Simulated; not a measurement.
Runs of the program on Te. It takes space group P3_121 (No. 152, trigonal). Conventional cell: a = 4.454 Å, b = 4.454 Å, c = 5.924 Å, α = 90.00°, β = 90.00°, γ = 120.00°. Te (site symmetry 2) is surrounded by 2 Te at 2.86 Å.

| task | level | cell | cutoff (eV) | basis error allowed | gap on the mesh (eV) | pressure (GPa) | V0 of scaled cells (Å³/atom) | B0 (GPa) | largest force (eV/Å) |
| --- | --- | --- | --- | --- | --- | --- | --- | --- | --- |
| equation of state | PBEsol | as given | - | 0.001 eV/atom | - | - | 33.28 | (b) | - |
| equation of state | LDA | as given | - | 0.002 eV/atom | - | - | 32.64 | 55 | - |
| single point | PBEsol | as given | 234 | 0.001 eV/atom | 0.60 | -0.9 | - | - | 0.10 |
| single point | PBEsol | atoms moved at random, drawn with an rms of 0.05 Å | 233 | 0.001 eV/atom | 0.45 | -1.3 | - | - | 0.19 |
| equation of state | r2SCAN | as given | - | 0.002 eV/atom | - | - | 34.54 | (a) | - |

Alike in all rows: potentials or basis all-electron LAPW, scalar-relativistic; no spin polarisation; k mesh 7 × 7 × 5; smearing fermi-dirac 0.05 eV.

Problem. Estimate the missing entries.

Solution. (a) 48; (b) 52.

Caveats: the cell was scaled at fixed shape and fractional positions, which overstates the stiffness of a crystal with free parameters, most of all of layers and chains (some runs); spin-orbit coupling is left out, which moves the levels of the heavy elements (some runs); an odd mesh through Γ misses points on the zone boundary, where band edges often lie (some runs).

A k mesh can miss the band edges, and the runs leave out spin-orbit coupling on Te.

Wall time of the runs with 3 atoms in the input: PBEsol single point (2 runs), 25 to 99 s each; LDA equation of state, 2.5 min; PBEsol equation of state, 2.8 min; r2SCAN equation of state, 3 min. They ran on 2 threads of Arm Neoverse V1. The times give a sense of scale, and aren't a controlled comparison. The hosts were shared, and the program was a development build.
